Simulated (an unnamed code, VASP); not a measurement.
GaAgS2 in VASP and in the unnamed code

File INCAR:

```
SYSTEM = GaAgS2
ALGO     = Normal         ! electronic algorithm
EDIFF    = 1E-7           ! SCF threshold, eV
ENCUT    = 520            ! plane-wave cutoff, eV
GGA      = PE             ! functional
ISIF     = 2              ! what is computed and relaxed
ISMEAR   = -1             ! smearing method
LASPH    = .True.         ! aspherical terms in the spheres
LCHARG   = .False.        ! write CHGCAR
LREAL    = .False.        ! projectors in reciprocal space
LWAVE    = .False.        ! write WAVECAR
NBANDS   = 46             ! bands
NELM     = 100            ! most SCF steps
PREC     = Accurate       ! precision mode
SIGMA    = 0.05           ! smearing width, eV
```

File KPOINTS:

```
k-points
0
Gamma
  5 5 5
  0 0 0
```

POSCAR

```
GaAgS2
1.0
    4.1199585808     -4.1206263085      0.0000000000
    4.1199585808      4.1206263085      0.0000000000
   -4.1126428353      0.0000000000      5.2656237475
Ag Ga S
2 2 4
Direct
    0.1181659700      0.8722514400      0.5060386900
    0.8722514400      0.1181659700      0.0060386900
    0.6187343100      0.3692767100      0.5062666500
    0.3692767100      0.6187343100      0.0062666500
    0.7039799700      0.9945745200      0.2548551900
    0.4960802500      0.2829368300      0.7578384600
    0.9945745200      0.7039799700      0.7548551900
    0.2829368300      0.4960802500      0.2578384600
```

Contents of input.yaml:

```yaml
crystal:
  lattice:
    - [4.1199585808, -4.1206263085, 0.0]
    - [4.1199585808, 4.1206263085, 0.0]
    - [-4.1126428353, 0.0, 5.2656237475]
  atoms:
    - { symbol: Ag, position: [0.11816597, 0.87225144, 0.50603869] }
    - { symbol: Ag, position: [0.87225144, 0.11816597, 0.00603869] }
    - { symbol: Ga, position: [0.61873431, 0.36927671, 0.50626665] }
    - { symbol: Ga, position: [0.36927671, 0.61873431, 0.00626665] }
    - { symbol: S, position: [0.70397997, 0.99457452, 0.25485519] }
    - { symbol: S, position: [0.49608025, 0.28293683, 0.75783846] }
    - { symbol: S, position: [0.99457452, 0.70397997, 0.75485519] }
    - { symbol: S, position: [0.28293683, 0.49608025, 0.25783846] }
hamiltonian:
  xc: pbe
  pseudopotentials: { kind: paw }
kpoints:
  mp_grid: { grid: [5, 5, 5] }
scf:
  occupations: { method: fermi_dirac, width: 0.05 }
output:
  forces: true
  stress: true
  eigenvalues: true
  write_density: true
  write_potential: true
  elf: true
  volumetric_format: npy
```

Change from the starting cell: volume scaled by 1.04.

Alike in both runs: task single point; functional PBE; k mesh 5 × 5 × 5; occupations fermi-dirac, width 0.05 eV; no spin polarisation.

|  | VASP | unnamed code |
| --- | --- | --- |
| version | VASP 6.6.1 | unnamed code |
| potentials or method | VASP PAW PBE potentials, release 64 (Ag, Ga_d, S) | unnamed-code PAW |
| plane-wave cutoff (eV) | 520 | 420 |
| valence electrons in the cell | 72 | 88 |

```csv
,VASP,unnamed code,unnamed code less VASP
gap on the k mesh at the Fermi level (eV),0.94,0.93,-0.010
least direct gap on the mesh (eV),0.94,0.93,-0.010
pressure (GPa),-0.6,-0.5,+0.06
largest component of the traceless stress (GPa),0.27,0.27,+0.004
rms of the force components (eV/Å),0.035,0.035,0.0000
```

Atom by atom the forces differ by 0.000 eV/Å (rms over components). The functional is the same, so the differences come from potentials, cutoffs and numerics. The two sets of potentials don't hold the same shells in valence.

Caveats: odd divisions of the mesh miss points on the zone boundary, where band edges often lie, so the gap on the mesh can be too wide (unnamed code).

Time and hardware:

- unnamed code: 20 s of wall time on 4 threads of an AMD EPYC 7R43 (Zen 3), started by `dft run input.yaml --threads 4 --pin off --max-ram 10240MiB --backend cpu --events-out ev --progress --plain --runs-dir out`.

Each run was timed once on a host shared with other jobs, which can slow it. A time includes anything else that the run computed. The unnamed code was a development build.
